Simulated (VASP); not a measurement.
Crystal: LuSe.

```
CELL_PARAMETERS angstrom
0.00000 2.78800 2.78800
2.78800 0.00000 2.78800
2.78800 2.78800 0.00000
ATOMIC_POSITIONS crystal
Lu 0.00000 0.00000 0.00000
Se 0.50000 0.50000 0.50000
```

```yaml
Program: VASP 6.6.1
Task: single point
Functional: LDA
Potentials_or_basis: VASP PAW PBE potentials, release 64 (Lu, Se)
Cutoff: 900 eV
k_mesh: 9 × 9 × 9
Occupations: gaussian, width 0.02 eV
Spin: no spin polarisation
```

On this cell: pressure -3.4 GPa; largest force zero by symmetry; band gap on the k mesh none (metal or under the smearing width).

The same run follows on a disturbed copy (grid = ENCUT=900 k=9x9x9 ISMEAR=0 SIGMA=0.02 PREC=Accurate EDIFF=1e-08 LREAL=False ADDGRID=False LASPH=True; atoms moved at random, drawn with an rms of 0.1 Å):

```
CELL_PARAMETERS angstrom
0.00000 2.78800 2.78800
2.78800 0.00000 2.78800
2.78800 2.78800 0.00000
ATOMIC_POSITIONS crystal
Lu 0.02152 0.98585 0.99746
Se 0.50257 0.50294 0.49504
```

What does the disturbed cell give?

The energy (extrapolated to zero smearing) moves by +9.2 meV/atom; pressure -3.1 GPa; largest force 0.498 eV/Å; band gap on the k mesh none (metal or under the smearing width).

Forces on the atoms (eV/Å):
```
Lu   0.280 -0.410 -0.036
Se  -0.280  0.410  0.036
```

Stress tensor (GPa, compression positive):
```
-3.15  0.13  0.01
 0.13 -2.94 -0.02
 0.01 -0.02 -3.34
```

Caveats: the PAW data sets were made with another functional, which shifts forces and pressure a little.

Cost: of two timed runs behind this (LDA single point; inputs of 2 atoms), the shorter needed 2 min of wall time and the longer 18 min, on one MPI rank of AMD EPYC 7R43 (Zen 3). Launch command: `mpirun -np 1 vasp_std > vasp.out`. The hosts were shared with other jobs, which can slow a run.
